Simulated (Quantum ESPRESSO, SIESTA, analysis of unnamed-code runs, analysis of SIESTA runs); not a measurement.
# V_Cl in SrCl2 (Fm-3m): how far do the levels depend on the basis, the mesh and the program? (SIESTA and Quantum ESPRESSO), part 2 of 3

We place the charge-transition levels of V_Cl in SrCl2 (Fm-3m) with atom-centred orbitals, then repeat the energies at other levels of method to see what holds. Model: a cell of 54 host atoms with 1 Cl taken out.

SIESTA and Quantum ESPRESSO ; SIESTA numerical-orbital DFT, PBEsol, DZP basis, PseudoDojo 0.4.1 potentials converted to PSML; charged supercells in a uniform background, point-charge correction with alignment at far sites.

So far. Step 3 (Relaxing each charge state): Against the host's sites the lattice moves most at charge +1 (0.24 Å); the smallest move among the states is 0.03 Å. Step 4 (Corrections and levels): So at this level: (+1/0) at 4.20 eV (4.43 without the correction) and (0/−1) at 4.70 eV (4.51 without the correction), in a gap of 5.00 eV.

**5. SIESTA, PBEsol, DZP, mesh 300 Ry, energy shift 0.02 Ry, with orbitals at the vacancy, k = ¼**

The orbitals' energy shift goes from 0.005 to 0.02 Ry on the same structures. A larger shift confines the orbitals more: the run is cheaper, and the tails that carry anions and vacancy electrons are cut.

Input file defect.fdf:

```
SystemName                      Sr18Cl35
SystemLabel                     defect
NumberOfSpecies                 3
NumberOfAtoms                   54
%block ChemicalSpeciesLabel
  1   38 Sr
  2   17 Cl
  3  -17 Cl_ghost
%endblock ChemicalSpeciesLabel
LatticeConstant                 1.0 Ang
%block LatticeVectors
     0.000096000     6.977178000     6.977178000
    10.465767000     0.000144000    10.465767000
    10.465767000    10.465767000     0.000144000
%endblock LatticeVectors
AtomicCoordinatesFormat         Fractional
%block AtomicCoordinatesAndAtomicSpecies
     0.000596812    -0.000199510    -0.000278244  1
     0.371569996     0.252378223     0.252217697  2
     0.127092041     0.082107639     0.081904879  2
[... 2 atom lines left out ...]
     0.124283909     0.082937540     0.417191602  2
[... 5 atom lines left out ...]
     0.124352133     0.417230969     0.082838549  2
[... 1 atom line left out ...]
     0.368444450     0.588181625     0.587854458  2
[... 26 atom lines left out ...]
     0.874379352     0.583985343     0.583934988  2
[... 1 atom line left out ...]
     0.875113981     0.583917939     0.915897220  2
[... 5 atom lines left out ...]
     0.875224844     0.915868889     0.583906233  2
[... 4 atom lines left out ...]
     0.624999821     0.416666547     0.416666547  3
%endblock AtomicCoordinatesAndAtomicSpecies
%block kgrid.MonkhorstPack
    1   0   0  0.25
    0   1   0  0.25
    0   0   1  0.25
%endblock kgrid.MonkhorstPack
XC.Functional                   GGA
XC.Authors                      PBEsol
PAO.BasisSize                   DZP
PAO.EnergyShift                 0.02 Ry
Mesh.Cutoff                     300 Ry
NetCharge                       -1.0
OccupationFunction              FD
ElectronicTemperature           0.01 eV
MaxSCFIterations                150
SCF.MustConverge                true
SCF.Mixer.Method                Pulay
SCF.Mixer.Weight                0.2
SCF.Mixer.History               10
SCF.DM.Tolerance                1.0e-4
SCF.H.Tolerance                 1.0e-3 eV
WriteForces                     true
Charge.Mulliken                 end
SaveRho                         true
SaveElectrostaticPotential      true
Charge.Hirshfeld                end
Charge.Voronoi                  end
```

Launch:

```
> OMP_NUM_THREADS=1 siesta defect.fdf > defect.out
```

On the kept structures the largest force at this level is 0.21 eV/Å, so they are not at rest here, and a relaxation would lower the states by unlike amounts.

The kept cell is not at rest at this level: the host stands at -4 GPa, against 0.0 GPa at the first level, which bears on gap and formation energies.

By state, in eV; the first energy still holds the atoms taken out or put in:

```
charge  moment (μB)  energy over the host, electrons at the valence top  point-charge term  potential shift at far sites  its spread  correction
    −1            0                                             452.513              0.224                         0.021       0.073       0.203
     0            1                                             448.248              0.000                             -           -       0.000
    +1            0                                             443.664              0.224                        -0.010       0.084       0.214
```

Against the first level the gap goes from 5.00 to 4.93 eV, and the level that moves most, (0/−1), from 4.70 to 4.47 eV.

**6. SIESTA, PBEsol, DZP, mesh 300 Ry, energy shift 0.01 Ry, with orbitals at the vacancy, k = ¼**

The orbitals' energy shift goes from 0.005 to 0.01 Ry on the same structures. A larger shift confines the orbitals more: the run is cheaper, and the tails that carry anions and vacancy electrons are cut.

defect.fdf, as its differences from that of step 5:

```diff
@@ -43,3 +43,3 @@
 PAO.BasisSize                   DZP
-PAO.EnergyShift                 0.02 Ry
+PAO.EnergyShift                 0.01 Ry
 Mesh.Cutoff                     300 Ry
```

On the kept structures the largest force at this level is 0.07 eV/Å, so they are close to rest here too.

By state, in eV; the first energy still holds the atoms taken out or put in:

```
charge  moment (μB)  energy over the host, electrons at the valence top  point-charge term  potential shift at far sites  its spread  correction
    −1            0                                             453.440              0.224                         0.029       0.073       0.195
     0            1                                             449.019              0.000                             -           -       0.000
    +1            0                                             444.531              0.224                        -0.004       0.083       0.220
```

Against the first level the gap goes from 5.00 to 4.98 eV, and the level that moves most, (0/−1), from 4.70 to 4.62 eV.

**7. SIESTA, PBEsol, DZP, mesh 300 Ry, energy shift 0.002 Ry, with orbitals at the vacancy, k = ¼**

The orbitals' energy shift goes from 0.005 to 0.002 Ry on the same structures. A smaller shift lets the orbitals reach further, at a higher cost; if the levels stay, the first range was enough.

defect.fdf, as its differences from that of step 6:

```diff
@@ -43,3 +43,3 @@
 PAO.BasisSize                   DZP
-PAO.EnergyShift                 0.01 Ry
+PAO.EnergyShift                 0.002 Ry
 Mesh.Cutoff                     300 Ry
```

On the kept structures the largest force at this level is 0.05 eV/Å, so they are close to rest here too.

By state, in eV; the first energy still holds the atoms taken out or put in:

```
charge  moment (μB)  energy over the host, electrons at the valence top  point-charge term  potential shift at far sites  its spread  correction
    −1            0                                             453.923              0.224                         0.043       0.072       0.181
     0            1                                             449.405              0.000                             -           -       0.000
    +1            0                                             445.007              0.224                         0.001       0.080       0.225
```

Against the first level the gap goes from 5.00 to 4.97 eV, and the level that moves most, (+1/0), from 4.20 to 4.17 eV.

**8. SIESTA, PBEsol, SZP, mesh 300 Ry, energy shift 0.005 Ry, with orbitals at the vacancy, k = ¼**

The basis is cut down to SZP on the same structures. It is cheaper, and shows which numbers a minimal description loses first.

defect.fdf, as its differences from that of step 7:

```diff
@@ -42,4 +42,4 @@
 XC.Authors                      PBEsol
-PAO.BasisSize                   DZP
-PAO.EnergyShift                 0.002 Ry
+PAO.BasisSize                   SZP
+PAO.EnergyShift                 0.005 Ry
 Mesh.Cutoff                     300 Ry
```

On the kept structures the largest force at this level is 0.08 eV/Å, so they are close to rest here too.

By state, in eV; the first energy still holds the atoms taken out or put in:

```
charge  moment (μB)  energy over the host, electrons at the valence top  point-charge term  potential shift at far sites  its spread  correction
    −1            0                                             453.402              0.224                         0.034       0.071       0.190
     0            1                                             449.241              0.000                             -           -       0.000
    +1            0                                             445.003              0.224                         0.002       0.079       0.225
```

Against the first level the gap goes from 5.00 to 4.80 eV, and the level that moves most, (0/−1), from 4.70 to 4.35 eV; counted from the conduction bottom it moves by 0.15 eV, so it follows the conduction band more closely, by this count alone (no common zero is set between the two levels of method).

**9. SIESTA, PBEsol, TZP, mesh 300 Ry, energy shift 0.005 Ry, with orbitals at the vacancy, k = ¼**

The basis is enlarged to TZP on the same structures. If the levels stay put, the first basis was large enough for them.

defect.fdf, as its differences from that of step 8:

```diff
@@ -42,3 +42,3 @@
 XC.Authors                      PBEsol
-PAO.BasisSize                   SZP
+PAO.BasisSize                   TZP
 PAO.EnergyShift                 0.005 Ry
```

On the kept structures the largest force at this level is 0.04 eV/Å, so they are close to rest here too.

By state, in eV; the first energy still holds the atoms taken out or put in:

```
charge  moment (μB)  energy over the host, electrons at the valence top  point-charge term  potential shift at far sites  its spread  correction
    −1            0                                             453.839              0.224                         0.035       0.072       0.189
     0            1                                             449.304              0.000                             -           -       0.000
    +1            0                                             444.899              0.224                        -0.004       0.080       0.220
```

Against the first level the gap goes from 5.00 to 5.01 eV, and the level that moves most, (0/−1), from 4.70 to 4.72 eV.

**10. SIESTA, PBEsol, DZP, mesh 300 Ry, energy shift 0.005 Ry, without orbitals at the vacancy, k = ¼**

Basis functions at the vacant site are taken away. Electrons trapped in a vacancy have no atom to sit on, so a basis that only follows atoms may describe them poorly.

Input file defect.fdf:

```
SystemName                      Sr18Cl35
SystemLabel                     defect
NumberOfSpecies                 2
NumberOfAtoms                   53
%block ChemicalSpeciesLabel
  1   38 Sr
  2   17 Cl
%endblock ChemicalSpeciesLabel
LatticeConstant                 1.0 Ang
%block LatticeVectors
     0.000096000     6.977178000     6.977178000
    10.465767000     0.000144000    10.465767000
    10.465767000    10.465767000     0.000144000
%endblock LatticeVectors
AtomicCoordinatesFormat         Fractional
%block AtomicCoordinatesAndAtomicSpecies
     0.000596812    -0.000199510    -0.000278244  1
     0.371569996     0.252378223     0.252217697  2
[... 2 atom lines left out ...]
     0.369145122     0.245101490     0.588158850  2
[... 5 atom lines left out ...]
     0.369076825     0.588294005     0.245196514  2
[... 1 atom line left out ...]
    -0.018649095     0.337941347     0.337864333  1
[... 26 atom lines left out ...]
     0.505980161     0.337789454     0.337726295  1
[... 1 atom line left out ...]
     0.508145644     0.338135993     0.651927346  1
[... 5 atom lines left out ...]
     0.507704198     0.652517468     0.337932373  1
[... 4 atom lines left out ...]
     0.625368239     0.749948998     0.750037669  2
%endblock AtomicCoordinatesAndAtomicSpecies
%block kgrid.MonkhorstPack
    1   0   0  0.25
    0   1   0  0.25
    0   0   1  0.25
%endblock kgrid.MonkhorstPack
XC.Functional                   GGA
XC.Authors                      PBEsol
PAO.BasisSize                   DZP
PAO.EnergyShift                 0.005 Ry
Mesh.Cutoff                     300 Ry
NetCharge                       -1.0
OccupationFunction              FD
ElectronicTemperature           0.01 eV
MaxSCFIterations                150
SCF.MustConverge                true
SCF.Mixer.Method                Pulay
SCF.Mixer.Weight                0.2
SCF.Mixer.History               10
SCF.DM.Tolerance                1.0e-4
SCF.H.Tolerance                 1.0e-3 eV
WriteForces                     true
Charge.Mulliken                 end
SaveRho                         true
SaveElectrostaticPotential      true
Charge.Hirshfeld                end
Charge.Voronoi                  end
```

On the kept structures the largest force at this level is 0.11 eV/Å, so they are close to rest here too.

By state, in eV; the first energy still holds the atoms taken out or put in:

```
charge  moment (μB)  energy over the host, electrons at the valence top  point-charge term  potential shift at far sites  its spread  correction
    −1            0                                             453.999              0.224                         0.039       0.074       0.184
     0            1                                             449.498              0.000                             -           -       0.000
    +1            0                                             444.980              0.224                         0.002       0.081       0.226
```

Against the first level the gap goes from 5.00 to 5.00 eV, and the level that moves most, (+1/0), from 4.20 to 4.29 eV.

**11. SIESTA, PBEsol, DZP, mesh 180 Ry, energy shift 0.005 Ry, with orbitals at the vacancy, k = ¼**

The real-space mesh goes from 300 to 180 Ry on the same structures. Too coarse a mesh makes energies depend on where atoms sit against the grid.

Input file defect.fdf:

```
SystemName                      Sr18Cl35
SystemLabel                     defect
NumberOfSpecies                 3
NumberOfAtoms                   54
%block ChemicalSpeciesLabel
  1   38 Sr
  2   17 Cl
  3  -17 Cl_ghost
%endblock ChemicalSpeciesLabel
LatticeConstant                 1.0 Ang
%block LatticeVectors
     0.000096000     6.977178000     6.977178000
    10.465767000     0.000144000    10.465767000
    10.465767000    10.465767000     0.000144000
%endblock LatticeVectors
AtomicCoordinatesFormat         Fractional
%block AtomicCoordinatesAndAtomicSpecies
     0.000596812    -0.000199510    -0.000278244  1
     0.371569996     0.252378223     0.252217697  2
     0.127092041     0.082107639     0.081904879  2
[... 2 atom lines left out ...]
     0.124283909     0.082937540     0.417191602  2
[... 5 atom lines left out ...]
     0.124352133     0.417230969     0.082838549  2
[... 1 atom line left out ...]
     0.368444450     0.588181625     0.587854458  2
[... 26 atom lines left out ...]
     0.874379352     0.583985343     0.583934988  2
[... 1 atom line left out ...]
     0.875113981     0.583917939     0.915897220  2
[... 5 atom lines left out ...]
     0.875224844     0.915868889     0.583906233  2
[... 4 atom lines left out ...]
     0.624999821     0.416666547     0.416666547  3
%endblock AtomicCoordinatesAndAtomicSpecies
%block kgrid.MonkhorstPack
    1   0   0  0.25
    0   1   0  0.25
    0   0   1  0.25
%endblock kgrid.MonkhorstPack
XC.Functional                   GGA
XC.Authors                      PBEsol
PAO.BasisSize                   DZP
PAO.EnergyShift                 0.005 Ry
Mesh.Cutoff                     180 Ry
NetCharge                       -1.0
OccupationFunction              FD
ElectronicTemperature           0.01 eV
MaxSCFIterations                150
SCF.MustConverge                true
SCF.Mixer.Method                Pulay
SCF.Mixer.Weight                0.2
SCF.Mixer.History               10
SCF.DM.Tolerance                1.0e-4
SCF.H.Tolerance                 1.0e-3 eV
WriteForces                     true
Charge.Mulliken                 end
SaveRho                         true
SaveElectrostaticPotential      true
Charge.Hirshfeld                end
Charge.Voronoi                  end
```

On the kept structures the largest force at this level is 0.03 eV/Å, so they are close to rest here too.

By state, in eV; the first energy still holds the atoms taken out or put in:

```
charge  moment (μB)  energy over the host, electrons at the valence top  point-charge term  potential shift at far sites  its spread  correction
    −1            0                                             453.822              0.224                         0.036       0.072       0.188
     0            1                                             449.310              0.000                             -           -       0.000
    +1            0                                             444.883              0.224                        -0.001       0.081       0.223
```

Against the first level the gap goes from 5.00 to 5.00 eV, and the level that moves most, (0/−1), from 4.70 to 4.70 eV.

(Continued in part 3 of 3.)

[Logs are printed without paths, hosts, clocks, repeated set-up lines and the standing remarks that a program may print on its own settings, such as how far it seeks lower states.]

[Hosts, paths, dates, database ids (printed as entryN), source tags and the programs' standing remarks are cut or masked in the printed files.]

[For some hosts the program warned that the k-mesh of the response run may be too coarse for force constants and the static dielectric constant; such warnings are not shown here.]

[Charge tables in the logs are Mulliken or Hirshfeld populations, whose sizes and signs can differ; where basis functions stand at a vacancy, SIESTA counts their charge against the missing atom's valence.]

[In relaxation paths of CP2K, step 0 can be the structure after the first move, since the trajectory file begins there, and the last row can be the final structure solved once more.]

[This study's Quantum ESPRESSO runs used version 7.5.]
